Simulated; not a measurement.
# CrAgS2 under changes of volume

One of the cells (18.080 Å³/atom); the others are scaled copies at fixed shape and fractional positions:

```
CELL_PARAMETERS angstrom
1.74870 1.00961 6.82700
-1.74870 1.00961 6.82700
0.00000 -2.01922 6.82700
ATOMIC_POSITIONS crystal
Ag 0.84400 0.84400 0.84400
Cr 0.00000 0.00000 0.00000
S 0.26590 0.26590 0.26590
S 0.72870 0.72870 0.72870
```

- Program: an electronic-structure code
- Functional: PBE
- Potentials or basis: all-electron LAPW, scalar-relativistic
- Cutoff: 288 eV (chosen from the basis error)
- Basis error allowed: 0.001 eV/atom
- k mesh: 9 × 9 × 9
- Occupations: fermi-dirac, width 0.05 eV
- Spin: collinear spin, ferromagnetic start
- Starting moments: [0.0, 3.0, 0.0, 0.0] μB

```tsv
volume (Å³/atom)	energy over the lowest point (meV/atom)	pressure (GPa)	gap on the mesh (eV)	largest force (eV/Å)
16.995	29.05	7.7	0.51	0.508
17.357	14.55	5.2	0.60	0.466
17.718	?	?	?	?
18.080	0.54	1.1	0.76	0.546
18.441	0.00	-0.6	0.83	0.596
18.803	3.17	-2.2	0.84	0.642
19.164	9.64	-3.5	0.81	0.685
```

**Question.** What does the run at 17.718 Å³/atom give?

**Answer.** Energy over the lowest point 5.23 meV/atom; pressure 3.1 GPa; gap on the mesh 0.68 eV; largest force 0.494 eV/Å.

Worked out: A Birch-Murnaghan fit of order 3 (a polynomial in V^(-2/3)) to the other rows has its minimum at 18.31 Å³/atom with B0 = V·E''(V) = 87 GPa and B' = 4.6 at fixed shape and positions, which overstates the stiffness. It gives 5.24 meV/atom at 17.718 Å³/atom, against the run's 5.23, and -dE/dV = 3.1 GPa, against 3.1. A parabola through the other rows of the gap, of slope 3.8 eV per unit of ln V there, gives 0.71 eV, against the run's 0.68.

Energies are extrapolated to zero smearing.

Caveats: an odd mesh through Γ misses points on the zone boundary, where band edges often lie; a cell with one magnetic atom can't hold antiferromagnetic order, which such compounds often take. Spin-orbit coupling on Ag is left out.

Run times: 7 timed runs behind this (PBE single point; inputs of 4 atoms) took 46 to 53 s of wall time each (median 49 s), on 4 threads of Intel Xeon Platinum 8488C (Sapphire Rapids). Launch command: `dft run input.yaml --threads 4 --pin off --max-ram 12288MiB --backend cpu --events-out ev --progress --plain --runs-dir out`. The hosts were shared, and the program was a development build.
